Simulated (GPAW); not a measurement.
# ZnO (P1) in GPAW: further runs

Runs on ZnO. Level: PBE. Tasks: dielectric tensor.

Program: GPAW 26.7.0. These are calculated values, not measurements. Logs are shortened: lines on timing, memory, paths and dates and some standing lists are left out, and cuts for length are marked. The log counts tension as positive stress, the text compression.

## 1. The cell of the first run

The typed cell holds 8 atoms: a = 3.288 Å, b = 5.695 Å, c = 7.023 Å, α = 90.00°, β = 90.00°, γ = 90.00°.

The cell comes from a database or a generator and needn't be the stable form of this composition.

## 2. Dielectric tensor, PBE (a zone-boundary wave of random shape, sigma 0.02 Å)

run.py reads:

```python
import numpy as np
from ase.dft.bandgap import bandgap
from ase.io import read, write
from gpaw import GPAW, PW
from gpaw.response.df import DielectricFunction

atoms = read('ZnO.xyz')

calc = GPAW(mode=PW(650),
            xc='PBE',
            kpts={'size': (4, 3, 2), 'gamma': True},
            occupations={'name': 'fermi-dirac', 'width': 0.001},
            nbands=57,
            convergence={'density': 1e-06},
            maxiter=150,
            txt='gpaw.txt')
atoms.calc = calc
energy = atoms.get_potential_energy()
calc.write('gs.gpw')
write('result.traj', atoms)
print(f'Energy: {energy:.6f} eV')
print('Fermi level:', round(calc.get_fermi_level(), 4), 'eV')
print(f'Gap: {bandgap(calc)[0]:.4f} eV, direct: {bandgap(calc, direct=True)[0]:.4f} eV')

for size in [(3, 2, 2)]:
    name = 'x'.join(str(n) for n in size)
    dense = calc.fixed_density(kpts={'size': size, 'gamma': True},
                               nbands=106, convergence={'bands': 100, 'eigenstates': 1e-7},
                               update_fermi_level=True, txt=f'dense-{name}.txt')
    dense.write(f'{name}.gpw', mode='all')
    df = DielectricFunction(f'{name}.gpw', frequencies=np.array([0.0]), hilbert=False, eta=0.001,
                            ecut=80, nbands=100, intraband=False, txt=f'df-{name}.txt')
    for xc in ['RPA']:
        for direction in ['x', 'y', 'z', [0, 1, 1], [1, 0, 1], [1, 1, 0]]:
            e0, e = df.get_macroscopic_dielectric_constant(xc=xc, direction=direction)
            print(f'{name} {xc} {direction}: {e0:.4f} without, {e:.4f} with local fields')
```

ZnO.xyz reads:

```xyz
8
Lattice="3.2879671600 0.0000000000 0.0000000000 0.0000000000 5.6949261700 0.0000000000 0.0000000000 0.0000000000 7.0234847300" Properties=species:S:1:pos:R:3 pbc="T T T"
Zn     0.0265011139      5.6765540534      5.2329640986
Zn     1.6174824661      2.8658352016      5.3022629964
Zn     0.0042924082      5.6602785809      1.7876228820
Zn     1.6396911718      2.8821106741      1.7241194830
O      0.0291530567      1.9111704104      1.7643026652
O      1.6148304904      4.7329101403      1.7474396998
O      1.6713211528      0.9594744411      5.2765854874
O      3.2606296201      3.7862973482      5.2586416076
```

Potentials or basis: GPAW PAW data sets (gpaw-data 1.2.1), pw.

Launch:

```console
> OMP_NUM_THREADS=1 python run.py
```

gpaw.txt:

```text
__  _  _
 | _ |_)|_||  |
 |__||  | ||/\| - 26.7.0

Input parameters:
  mode=PW(ecut=650.0),
  convergence={'density': 1e-06},
  kpts=MonkhorstPack(size=(4, 3, 2), gamma=True),
  maxiter=150,
  nbands=57,
  occupations=Occupations(name='fermi-dirac', width=0.001),
  xc=XC(name='PBE')

Diagonalizing LCAO Hamiltonian
Converting LCAO to pw mode
    .-------.
   /|       |
  / Zn      |
 *  |      O|
 |  | Zn    |
 |  | O     |
 |  |       |
 |  Zn O    |
 |  |  Zn   |
 |O .-------.
 | /       /
 |/       /
 *-------*

Atoms  # Å, Bohr magnetons
|   | symbol |        x |        y |        z |    initial magnetic moments |
|---|--------|----------|----------|----------|-----------------------------|
| 0 |     Zn | 0.026501 | 5.676554 | 5.232964 | ( 0.0000,  0.0000,  0.0000) |
| 1 |     Zn | 1.617482 | 2.865835 | 5.302263 | ( 0.0000,  0.0000,  0.0000) |
| 2 |     Zn | 0.004292 | 5.660279 | 1.787623 | ( 0.0000,  0.0000,  0.0000) |
| 3 |     Zn | 1.639691 | 2.882111 | 1.724119 | ( 0.0000,  0.0000,  0.0000) |
| 4 |      O | 0.029153 | 1.911170 | 1.764303 | ( 0.0000,  0.0000,  0.0000) |
| 5 |      O | 1.614830 | 4.732910 | 1.747440 | ( 0.0000,  0.0000,  0.0000) |
| 6 |      O | 1.671321 | 0.959474 | 5.276585 | ( 0.0000,  0.0000,  0.0000) |
| 7 |      O | 3.260630 | 3.786297 | 5.258642 | ( 0.0000,  0.0000,  0.0000) |

Unit cell  # Å
| periodic |        x |        y |        z |  lengths |    angles |
|----------|----------|----------|----------|----------|-----------|
|      yes | 3.287967 | 0.000000 | 0.000000 | 3.287967 | 90.000000 |
|      yes | 0.000000 | 5.694926 | 0.000000 | 5.694926 | 90.000000 |
|      yes | 0.000000 | 0.000000 | 7.023485 | 7.023485 | 90.000000 |

Number of symmetries: 1
Symmetry operations  # r_c * U_cc + t_c -> r_c
|   | kind |            matrix            |
|---|------|------------------------------|
| 0 |  E   |  1, 0, 0,  0, 1, 0,  0, 0, 1 |

BZ-sampling:
  Number of BZ points: 24
  Number of IBZ points: 14

  Monkhorst-Pack size: [4, 3, 2]
  Monkhorst-Pack shift: [0.125, 0.0, 0.25]

K-points  # in reciprocal-cell coordinates
|     |                                coordinates |     weight |
|-----|--------------------------------------------|------------|
|   0 | (  0.00000000,   0.00000000,   0.00000000) | 0.04166667 |
|   1 | (  0.00000000,   0.00000000,   0.50000000) | 0.04166667 |
|   2 | (  0.00000000,   0.33333333,   0.00000000) | 0.08333333 |
|   3 | (  0.00000000,   0.33333333,   0.50000000) | 0.08333333 |
|   4 | (  0.25000000,  -0.33333333,   0.00000000) | 0.08333333 |
|   5 | (  0.25000000,  -0.33333333,   0.50000000) | 0.08333333 |
|   6 | (  0.25000000,   0.00000000,   0.00000000) | 0.08333333 |
|   7 | (  0.25000000,   0.00000000,   0.50000000) | 0.08333333 |
|   8 | (  0.25000000,   0.33333333,   0.00000000) | 0.08333333 |
|   9 | (  0.25000000,   0.33333333,   0.50000000) | 0.08333333 |
| ... |                                            |            |
|  13 | (  0.50000000,   0.33333333,   0.50000000) | 0.08333333 |

Plane wave coefficients: 4974
Cutoff: 650.0 eV

Spin-components: 1 (collinear spins)
Bands:           57
Projectors:      44
Spin-degeneracy: 2
Datatype:        complex128

Parallelization:
  kpt:    1
  domain: 1
  band:   1

Density:
  Valence electrons: 72.0
  Components: 1
  Grid points: [20 35 42]
  Charge: 0.0  # |e|

Potential:
  Grid points: [20 35 42]

species:
  Zn:
    name:    Zinc
    Z:       30.0
    valence: 12
    core:    18
    charge:  0.0  # [|e|]
    compensation charges:
      type: gauss
      rc: 0.37  # [Å]
      lmax: 2
    cutoffs:
      filter: 2.14  # [Å]
      core: 2.28  # [Å]
    projectors
    | kind |    occ | energy [eV] | rcut [Å] |
    |------|--------|-------------|----------|
    |   4s |  2.000 |      -5.977 |    1.286 |
    |   4p |  0.000 |      -1.117 |    1.270 |
    |   3d | 10.000 |     -10.142 |    1.180 |
    |    s |        |      21.234 |    1.286 |
    |    p |        |      26.095 |    1.270 |
    |    d |        |      17.070 |    1.180 |

    Using partial waves for Zn as LCAO basis

  O:
    name:    Oxygen
    Z:       8.0
    valence: 6
    core:    2
    charge:  0.0  # [|e|]
    compensation charges:
      type: gauss
      rc: 0.21  # [Å]
      lmax: 2
    cutoffs:
      filter: 1.17  # [Å]
      core: 0.83  # [Å]
    projectors
    | kind |    occ | energy [eV] | rcut [Å] |
    |------|--------|-------------|----------|
    |   2s |  2.000 |     -23.961 |    0.688 |
    |   2p |  4.000 |      -9.029 |    0.598 |
    |    s |        |       3.251 |    0.688 |
    |    p |        |      18.182 |    0.598 |
    |    d |        |       0.000 |    0.619 |

    Using partial waves for O as LCAO basis

Reference energy: -203608.715816  # eV

eigensolver:
  PPCG
  Converge bands: occupied
  niter=2

density mixing:
  MSR1-Mixer
  Pratt-step length: 0.05
  Maximum mixing coefficient: 0.75
  Old densities: 10
  SVD Regularization: 0.005
  Good broyden scale: 1.0
  Trust region scale: 1.0
  Backstep threshold: 4.0
  History deletion threshold: 6.0
  Fourier metric: weight=20.0, sigma=0.015

occupation numbers:
  Fermi-Dirac:
    width: 0.0010  # eV

poisson solver:
  ecut: 5200.0  # eV

xc functional:
  name: PBE with 2 nearest neighbor stencil

convergence criteria:
- Maximum integral of absolute [dens]ity change: 1e-06 electrons / valence electron
- Maximum [total energy] change in last 3 cyles: 0.0005 eV / valence electron
- Maximum integral of absolute [eigenst]ate change: 4e-08 eV^2 / valence electron
maximum number of iterations: 150

SCF iterations
|iter     | |      energy | eigst |  dens |
|---------|-|-------------|-------|-------|
|iter:   1| |  -42.749408 | +0.86 |       |
|iter:   2| |  -40.572721 | -0.38 | -0.95 |
|iter:   3| |  -35.130193 | +0.33 | -1.00 |
|iter:   4| |  -34.987489 | -0.87 | -1.56 |
|iter:   5| |  -34.979310 | -1.57 | -1.79 |
|iter:   6| |  -34.976640c| -2.84 | -2.62 |
|iter:   7| |  -34.976620c| -3.75 | -3.13 |
|iter:   8| |  -34.976749c| -4.21 | -3.32 |
|iter:   9| |  -34.976752c| -5.41 | -3.93 |
|iter:  10| |  -34.976753c| -6.17 | -4.45 |
|iter:  11| |  -34.976753c| -7.01 | -4.91 |
|iter:  12| |  -34.976753c| -7.76c| -5.19 |
|iter:  13| |  -34.976753c| -8.08c| -5.74 |
|iter:  14| |  -34.976753c| -8.06c| -6.39c|

Converged in 14 steps
Energy contributions relative to reference atoms: (reference = -203608.715816)

Energy contributions:
  Kinetic:          64.685418
  Coulomb:         -57.901513
  Zero:              0.628144
  External:          0.000000
  Xc:              -42.388803
  Entropy:          -0.000000
  Spinorbit:         0.000000
  ----------------------------
  Free energy:     -34.976753
  Extrapolated:    -34.976753

dipole moment: (-12.128706, 20.821519, 0.000876)  # |e|*Ang

Fermi level: 1.766
Eigenvalues  # (at kpt = [0.000, 0.000, 0.000])
| band index |      eig [eV] | occ [0-2] |
|------------|---------------|-----------|
|          0 |       -16.240 |     2.000 |
|        ... |               |           |
|         28 |        -0.502 |     2.000 |
|         29 |        -0.432 |     2.000 |
|         30 |         0.366 |     2.000 |
|         31 |         0.392 |     2.000 |
|         32 |         1.277 |     2.000 |
|         33 |         1.280 |     2.000 |
[... 8 lines left out ...]
|         42 |        10.074 |     0.000 |
|         43 |        10.211 |     0.000 |
|        ... |               |           |
|         56 |        16.897 |     0.000 |

Gap: 0.776 eV
Transition (v -> c):
  (s=0, k=0, n=35, [0.00, 0.00, 0.00]) -> (s=0, k=0, n=36, [0.00, 0.00, 0.00])
No difference between direct/indirect transitions
# Writing to gs.gpw (mode='')
```

Run time: 8.7 min. Hardware: 1 thread of Arm Neoverse V1, shared host; peak memory 0.62 GiB.

Results:

- Free energy: -34.9768 eV
- Band gap on the k mesh: 0.78 eV
- Electronic dielectric tensor (diagonal): 21.88, 21.32, 2.89

Electronic dielectric tensor:
```
21.88 -0.05 -0.01
-0.05 21.32  0.00
-0.01  0.00  2.89
```

Caveat: the k mesh is coarse (spacing up to 0.64 Å⁻¹), so the values aren't converged; the long-wavelength limit can be off by several per cent where d states take part; an odd mesh through Γ misses points on the zone boundary, where band edges often lie.

## 3. Dielectric tensor, PBE (a zone-boundary wave of random shape, sigma 0.02 Å)

run.py is that of step 2.

ZnO.xyz reads:

```xyz
8
Lattice="3.2879671600 0.0000000000 0.0000000000 0.0000000000 5.6949261700 0.0000000000 0.0000000000 0.0000000000 7.1304413500" Properties=species:S:1:pos:R:3 pbc="T T T"
Zn     0.0265011139      5.6765540534      5.3126539071
Zn     1.6174824661      2.8658352016      5.3830081179
Zn     0.0042924082      5.6602785809      1.8148455655
Zn     1.6396911718      2.8821106741      1.7503751095
O      0.0291530567      1.9111704104      1.7911702184
O      1.6148304904      4.7329101403      1.7740504566
O      1.6713211528      0.9594744411      5.3569395809
O      3.2606296201      3.7862973482      5.3387224441
```

Potentials or basis: GPAW PAW data sets (gpaw-data 1.2.1), pw.

Launch:

```console
> OMP_NUM_THREADS=1 python run.py
```

gpaw.txt:

```text
__  _  _
 | _ |_)|_||  |
 |__||  | ||/\| - 26.7.0

Input parameters:
  mode=PW(ecut=650.0),
  convergence={'density': 1e-06},
  kpts=MonkhorstPack(size=(4, 3, 2), gamma=True),
  maxiter=150,
  nbands=57,
  occupations=Occupations(name='fermi-dirac', width=0.001),
  xc=XC(name='PBE')

Diagonalizing LCAO Hamiltonian
Converting LCAO to pw mode
    .-------.
   /|       |
  / Zn      |
 *  |      O|
 |  | Zn    |
 |  | O     |
 |  |       |
 |  Zn O    |
 |  |  Zn   |
 |O .-------.
 | /       /
 |/       /
 *-------*

Atoms  # Å, Bohr magnetons
|   | symbol |        x |        y |        z |    initial magnetic moments |
|---|--------|----------|----------|----------|-----------------------------|
| 0 |     Zn | 0.026501 | 5.676554 | 5.312654 | ( 0.0000,  0.0000,  0.0000) |
| 1 |     Zn | 1.617482 | 2.865835 | 5.383008 | ( 0.0000,  0.0000,  0.0000) |
| 2 |     Zn | 0.004292 | 5.660279 | 1.814846 | ( 0.0000,  0.0000,  0.0000) |
| 3 |     Zn | 1.639691 | 2.882111 | 1.750375 | ( 0.0000,  0.0000,  0.0000) |
| 4 |      O | 0.029153 | 1.911170 | 1.791170 | ( 0.0000,  0.0000,  0.0000) |
| 5 |      O | 1.614830 | 4.732910 | 1.774050 | ( 0.0000,  0.0000,  0.0000) |
| 6 |      O | 1.671321 | 0.959474 | 5.356940 | ( 0.0000,  0.0000,  0.0000) |
| 7 |      O | 3.260630 | 3.786297 | 5.338722 | ( 0.0000,  0.0000,  0.0000) |

Unit cell  # Å
| periodic |        x |        y |        z |  lengths |    angles |
[... 121 lines left out ...]
  Trust region scale: 1.0
  Backstep threshold: 4.0
  History deletion threshold: 6.0
  Fourier metric: weight=20.0, sigma=0.015

occupation numbers:
  Fermi-Dirac:
    width: 0.0010  # eV

poisson solver:
  ecut: 5200.0  # eV

xc functional:
  name: PBE with 2 nearest neighbor stencil

convergence criteria:
- Maximum integral of absolute [dens]ity change: 1e-06 electrons / valence electron
- Maximum [total energy] change in last 3 cyles: 0.0005 eV / valence electron
- Maximum integral of absolute [eigenst]ate change: 4e-08 eV^2 / valence electron
maximum number of iterations: 150

SCF iterations
|iter     | |      energy | eigst |  dens |
|---------|-|-------------|-------|-------|
|iter:   1| |  -42.776758 | +0.86 |       |
|iter:   2| |  -40.597971 | -0.38 | -0.95 |
|iter:   3| |  -35.141354 | +0.34 | -1.00 |
|iter:   4| |  -34.992832 | -0.85 | -1.56 |
|iter:   5| |  -34.984874 | -1.58 | -1.79 |
|iter:   6| |  -34.982190c| -2.85 | -2.61 |
|iter:   7| |  -34.981924c| -3.64 | -3.09 |
|iter:   8| |  -34.982122c| -4.21 | -3.29 |
|iter:   9| |  -34.982122c| -5.51 | -3.97 |
|iter:  10| |  -34.982123c| -6.21 | -4.45 |
|iter:  11| |  -34.982123c| -7.06 | -4.93 |
|iter:  12| |  -34.982123c| -7.76c| -5.22 |
|iter:  13| |  -34.982123c| -8.25c| -5.72 |
|iter:  14| |  -34.982123c| -8.20c| -6.20c|

Converged in 14 steps
Energy contributions relative to reference atoms: (reference = -203608.715816)

Energy contributions:
  Kinetic:          64.730204
  Coulomb:         -57.969813
  Zero:              0.630650
  External:          0.000000
  Xc:              -42.373164
  Entropy:          -0.000000
  Spinorbit:         0.000000
  ----------------------------
  Free energy:     -34.982123
  Extrapolated:    -34.982123

dipole moment: (-12.127858, 20.820753, 0.000883)  # |e|*Ang

Fermi level: 1.668
Eigenvalues  # (at kpt = [0.000, 0.000, 0.000])
| band index |      eig [eV] | occ [0-2] |
|------------|---------------|-----------|
|          0 |       -16.331 |     2.000 |
|        ... |               |           |
|         28 |        -0.601 |     2.000 |
|         29 |        -0.572 |     2.000 |
|         30 |         0.274 |     2.000 |
|         31 |         0.300 |     2.000 |
|         32 |         1.183 |     2.000 |
|         33 |         1.186 |     2.000 |
[... 8 lines left out ...]
|         42 |         9.907 |     0.000 |
|         43 |        10.075 |     0.000 |
|        ... |               |           |
|         56 |        16.656 |     0.000 |

Gap: 0.795 eV
Transition (v -> c):
  (s=0, k=0, n=35, [0.00, 0.00, 0.00]) -> (s=0, k=0, n=36, [0.00, 0.00, 0.00])
No difference between direct/indirect transitions
# Writing to gs.gpw (mode='')
```

stdout:

```text
Energy: -34.982123 eV
Fermi level: 1.6684 eV
Gap: 0.7950 eV, direct: 0.7950 eV
3x2x2 RPA x: 21.1169 without, 20.4429 with local fields
3x2x2 RPA y: 20.5171 without, 19.9018 with local fields
3x2x2 RPA z: 3.1948 without, 2.7923 with local fields
3x2x2 RPA [0, 1, 1]: 11.8559 without, 11.3458 with local fields
3x2x2 RPA [1, 0, 1]: 12.1536 without, 11.6134 with local fields
3x2x2 RPA [1, 1, 0]: 20.7786 without, 20.1351 with local fields
```

df-3x2x2.txt:

```text
FrequencyGridDescriptor(from 0.000 to 0.000 eV, 1 points)
FrequencyGridDescriptor(from 0.000 to 0.000 eV, 1 points)

Calculating chi0 body with:
    Ground state adapter containing:
    Number of spins: 1
    Number of kpoints: 12
    Number of irreducible kpoints: 8
    Number of completely occupied states: 36
    Number of partially occupied states: 36

    Linear response parametrization:
    q_c: [0.0, 0.0, 0.0]
    Number of frequency points: 1
    Planewave cutoff: 80.0
    Number of bands: 100
    Number of planewaves: 223
    Broadening (eta): 0.001

Integrating chi0 body.

Symmetries of q_c:
    Direct symmetries (Uq -> q): 1
    Indirect symmetries (TUq -> q): 1
In total 2 allowed symmetries.

Integral kind: response function

Calculating chi0 optical extensions with:
    Ground state adapter containing:
    Number of spins: 1
    Number of kpoints: 12
    Number of irreducible kpoints: 8
    Number of completely occupied states: 36
    Number of partially occupied states: 36

    Linear response parametrization:
    Number of frequency points: 1
    Planewave cutoff: 80.0
    Number of bands: 100
    Number of planewaves: 223
    Broadening (eta): 0.001
Integrating chi0 head and wings.

Symmetries of q_c:
    Direct symmetries (Uq -> q): 1
    Indirect symmetries (TUq -> q): 1
In total 2 allowed symmetries.

Integral kind: response function wings

Finished calculating chi0
```

It took 8.7 min on 1 thread of Arm Neoverse V1, shared host; peak memory 0.63 GiB.

What came out:

```
Free energy                             : -34.9821 eV
Band gap on the k mesh                  : 0.80 eV
Electronic dielectric tensor (diagonal) : 20.44, 19.90, 2.79
```

Electronic dielectric tensor:
```
20.44 -0.04  0.00
-0.04 19.90  0.00
 0.00  0.00  2.79
```

Caveat: the k mesh is coarse (spacing up to 0.64 Å⁻¹), so the values aren't converged; the long-wavelength limit can be off by several per cent where d states take part; an odd mesh through Γ misses points on the zone boundary, where band edges often lie.
